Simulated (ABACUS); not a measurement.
TiGeSb:

```
Sb Ge Ti
1.0
     3.70220    0.00000    0.00000
     0.00000    3.70220    0.00000
     0.00000    0.00000    8.21370
Sb Ge Ti
2 2 2
Cartesian
  0.0000 1.8511 3.1577
  1.8511 0.0000 5.0560
  1.8511 1.8511 0.0000
  0.0000 0.0000 0.0000
  0.0000 1.8511 6.1705
  1.8511 0.0000 2.0432
```

```yaml
Program: ABACUS 3.10.1
Task: single point
Functional: PBE
Potentials_or_basis: PseudoDojo NC SR 0.4.1 PBE standard
Cutoff: 1143 eV
Density_cutoff: 4572 eV
Basis: plane waves
k_mesh: 7 × 7 × 4
Occupations: fermi-dirac, width 0.05 eV
Spin: no spin polarisation
```

On this cell: pressure 2.1 GPa; largest force 0.104 eV/Å; band gap on the k mesh none (metal or under the smearing width).

The same run follows on a disturbed copy (atoms moved at random, drawn with an rms of 0.05 Å):

```xyz
6
Lattice="3.7022 0.0000 0.0000 0.0000 3.7022 0.0000 0.0000 0.0000 8.2137" Properties=species:S:1:pos:R:3 pbc="T T T"
Sb    0.0173    1.8824    3.1671
Sb    1.8110   -0.0082    5.0449
Ge    1.8533    1.8672    0.0084
Ge    0.0496   -0.0165    0.0049
Ti   -0.0108    1.9113    6.1588
Ti    1.8605    0.0027    2.0503
```

Question: What does the disturbed cell give?

Answer: The energy (extrapolated to zero smearing) moves by +7.3 meV/atom; pressure 2.3 GPa; largest force 0.618 eV/Å; band gap on the k mesh none (metal or under the smearing width).

Forces in eV/Å, atoms in the order of the input:
```
Sb  -0.121 -0.155 -0.174
Sb   0.252  0.395  0.173
Ge   0.226 -0.143 -0.070
Ge  -0.342  0.276 -0.043
Ti  -0.041 -0.550  0.278
Ti   0.026  0.177 -0.164
```

Stress tensor (GPa, compression positive):
```
 2.35  0.01 -0.08
 0.01  2.33 -0.36
-0.08 -0.36  2.09
```

Caveats: there are fewer bands than atomic start orbitals, so a level may be missed at k points of high symmetry.

Timing: of two timed runs behind this (PBE single point; inputs of 6 atoms), the shorter took 35 s of wall time and the longer 2 min, on 4 MPI ranks of AMD EPYC 9R45 (Zen 5). Launch command: `OMP_NUM_THREADS=1 mpirun -np 4 abacus > log`. The hosts were shared with other jobs, which can slow a run.
